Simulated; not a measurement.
## La2CO5: field gradients at two levels of theory

Cell: a Materials Project structure (computed, not necessarily an observed phase).

Space group Ama2 (No. 40); a = 15.9805, b = 7.0735, c = 4.1463 Å.

```
site  Wyckoff  site symmetry       x       y       z
  La       8c              1  0.4053  0.1664  0.4989
   C       4b            m..  0.2500  0.0338  0.1013
  O7       8c              1  0.3218  0.9913  0.9725
 O11       8c              1  0.9431  0.1673  0.4981
 O15       4b            m..  0.2500  0.1229  0.3724
```

One atom of each set is listed; the run and its k-mesh use a cell of 16 atoms with edges of 15.98, 4.10, 4.10 Å.

First run. Level of theory: DFT, PBE, plane waves and PAW, scalar-relativistic, 420 eV cutoff, Γ-centred 2×7×7 k-points, Fermi–Dirac smearing 0.02 eV.

```json
{"site": "La", "V_zz (10²¹ V/m²)": "-8.11", "η": "0.42"}
{"site": "C", "V_zz (10²¹ V/m²)": "2.42", "η": "0.14"}
{"site": "O7", "V_zz (10²¹ V/m²)": "12.17", "η": "0.89"}
{"site": "O11", "V_zz (10²¹ V/m²)": "-1.14", "η": "0.20"}
{"site": "O15", "V_zz (10²¹ V/m²)": "10.56", "η": "0.83"}
```

Second run. The same atoms and settings, except that the functional is r2SCAN and the cutoff is 500 eV.

Q: What does the second run give?

A: 

| site | V_zz | η | change of V_zz |
| --- | --- | --- | --- |
| La | -8.12 | 0.45 | -0.01 |
| C | 2.93 | 0.11 | +0.51 |
| O7 | 12.70 | 0.88 | +0.53 |
| O11 | -1.15 | 0.20 | -0.01 |
| O15 | 11.16 | 0.85 | +0.60 |

The largest change of V_zz is on O15, from 10.56 to 11.16. In per cent, |V_zz| changes by 0 on La, +21 on C, +1 to +6 on O (all sites that start above 0.5).

Without spin–orbit coupling (the program notes it for La) the gradients can shift by some per cent, and by up to a factor of two, as the program warns.
For the first run: The largest force is 0.3 eV/Å, so the atoms aren't at the calculated equilibrium and relaxing them would move these values.
For the second run: The largest force is 0.7 eV/Å, so the atoms aren't at the calculated equilibrium and relaxing them would move these values.

Of two timed runs behind this (inputs of 16 atoms), the shorter needed 2 min of wall time and the longer 3.5 min, on one thread of AMD EPYC 7R43 (Zen 3). Launch command: `dft run input.yaml --threads 1 --pin off --max-ram 2560MiB --backend cpu --events-out ev --progress --plain --runs-dir out`. The hosts were shared with other jobs. The program was a development build.
